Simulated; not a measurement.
**Te3As2 (Kalgoorlieite): single point with PBEsol**

Te3As2 (Kalgoorlieite):

```
Te As
1.0
     7.17865   -2.00995    0.00000
     7.17865    2.00995    0.00000
    -0.88117    0.00000    9.85970
Te As
6 4
Cartesian
  8.1038 0.0282 9.5010
  5.3033 -0.0100 0.3290
  2.5981 -0.0260 6.4814
  10.9047 0.0078 3.3279
  13.3128 -0.0124 7.0530
  0.1657 -0.0132 2.8281
  5.0107 -0.0226 5.5293
  8.4118 0.0212 4.3280
  10.6818 -0.0252 8.4215
  2.7742 0.0164 1.3614
```

The cell isn't the ideal one: atoms moved at random, drawn with an rms of 0.05 Å.

- Program: an electronic-structure code
- Task: single point
- Functional: PBEsol
- Potentials or basis: built-in PAW
- Cutoff: 420 eV (not typed: the program's choice for these potentials)
- k mesh: 7 × 7 × 3
- Occupations: fermi-dirac, width 0.05 eV
- Spin: no spin polarisation

* Pressure: -0.7 GPa
* Largest force: 0.513 eV/Å
* Band gap on the k mesh: 0.42 eV, indirect (least direct gap 0.44 eV)

Forces in eV/Å, atoms in the order of the input:
```
Te   0.120 -0.089 -0.028
Te   0.077 -0.024 -0.095
Te  -0.354  0.051  0.211
Te  -0.115  0.005 -0.019
Te  -0.216 -0.016  0.027
Te  -0.009  0.114 -0.129
As   0.409  0.020 -0.310
As   0.189 -0.116  0.109
As  -0.037  0.057  0.084
As  -0.063 -0.002  0.149
```

Stress tensor (GPa, compression positive):
```
-0.59 -0.02 -0.48
-0.02 -0.72 -0.09
-0.48 -0.09 -0.81
```

Levels at points of the mesh, in eV from the valence-band top:
```tsv
k point	band 75	band 76	band 77	band 78	band 79	band 80	band 81	band 82
(0.00, 0.00, 0.00)	-0.66	-0.61	-0.47	-0.40	1.07	1.35	1.61	1.74
```

Run time: 68 s on 4 threads of Arm Neoverse V2 (shared host), peak memory 1.7 GiB.

Caveat: odd divisions of the mesh miss points on the zone boundary, where band edges often lie, so the gap on the mesh can be too wide; spin-orbit coupling is left out, which moves the levels of the heavy elements; the PAW data sets come from PBE, with cores solved anew for the run's functional, which leaves a small shift of forces and pressure. A k mesh can miss the band edges.
